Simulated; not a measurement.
# Ba2YCu4O8: reading a single point

```yaml
crystal:
  lattice:
    - [-3.86977, 0.00000, 0.00000]
    - [0.00000, -1.95016, 13.71092]
    - [0.00000, 1.95016, 13.71092]
  atoms:
    - { symbol: O, position: [0.00000, 0.14528, 0.14528] }
    - { symbol: O, position: [0.00000, 0.85472, 0.85472] }
    - { symbol: O, position: [0.00000, 0.71819, 0.71819] }
    - { symbol: O, position: [0.00000, 0.28181, 0.28181] }
    - { symbol: Y, position: [0.50000, 0.50000, 0.50000] }
    - { symbol: Cu, position: [0.00000, 0.06155, 0.06155] }
    - { symbol: Cu, position: [0.00000, 0.93845, 0.93845] }
    - { symbol: O, position: [0.50000, 0.05248, 0.05248] }
    - { symbol: O, position: [0.50000, 0.94752, 0.94752] }
    - { symbol: Ba, position: [0.50000, 0.63485, 0.63485] }
    - { symbol: Ba, position: [0.50000, 0.36515, 0.36515] }
    - { symbol: O, position: [0.00000, 0.55227, 0.55227] }
    - { symbol: O, position: [0.00000, 0.44773, 0.44773] }
    - { symbol: Cu, position: [0.00000, 0.21299, 0.21299] }
    - { symbol: Cu, position: [0.00000, 0.78701, 0.78701] }
```

The numbers come from plane-wave PAW DFT: PBE, collinear spin, 420 eV, 5×5×5 Γ-centred k points, tetrahedron occupations. Nothing was relaxed.

The state carries no moments; the state need not be the lowest.

What do density and ELF say about some of the short contacts?

O–Cu at 1.86 Å: least valence density 0.82 e/Å³ and ELF 0.27 there. Y–O at 2.41 Å: least valence density 0.32 e/Å³ and ELF 0.15 there. Ba–O at 2.76 Å: least valence density 0.21 e/Å³ and ELF 0.11 there. These are pseudo-fields; inside the PAW spheres they differ from the all-electron ones.

Where is the largest force?

The largest is on Cu14 (and as large on other atoms): 0.32 eV/Å, components (0.00, 0.00, -0.32). It makes 0° with the line to a nearest neighbour, O1 at 1.86 Å, pointing towards it.

What is the formation energy?

-1.67 eV an atom against the elements' usual phases (free molecules for gases, crystals otherwise, with no correction for O₂ or N₂), so it is bound against them; other compounds may still compete. Relaxing would lower it.

What happens at the Fermi level?

It is a metal, with about 4.2 states/eV a cell as the mean within 0.25 eV of the Fermi level, mostly O p (46 %) and Cu d (45 %).

Which element gives electrons and which takes them?

Bader charges in e: Ba +1.53, Y +2.19, Cu +1.02, O -1.21 to -1.03. In the mean Y gives up most and O takes most.

Origin: a database entry at a rescaled volume. Caveats: empty levels are not fully converged; an odd electron count with no moments left, so an order that this cell can't hold may lie lower; the k mesh is coarse if the cell is a metal; forces and stress under tetrahedra may miss the slope of the energy.

Cost: 3.4 min on 2 threads of Intel(R) Xeon(R) Platinum 8488C (Sapphire Rapids), with other jobs on the host, peak memory 1.3 GiB (start from a saved density). The time holds forces, stress, Bader, DOS, ELF.
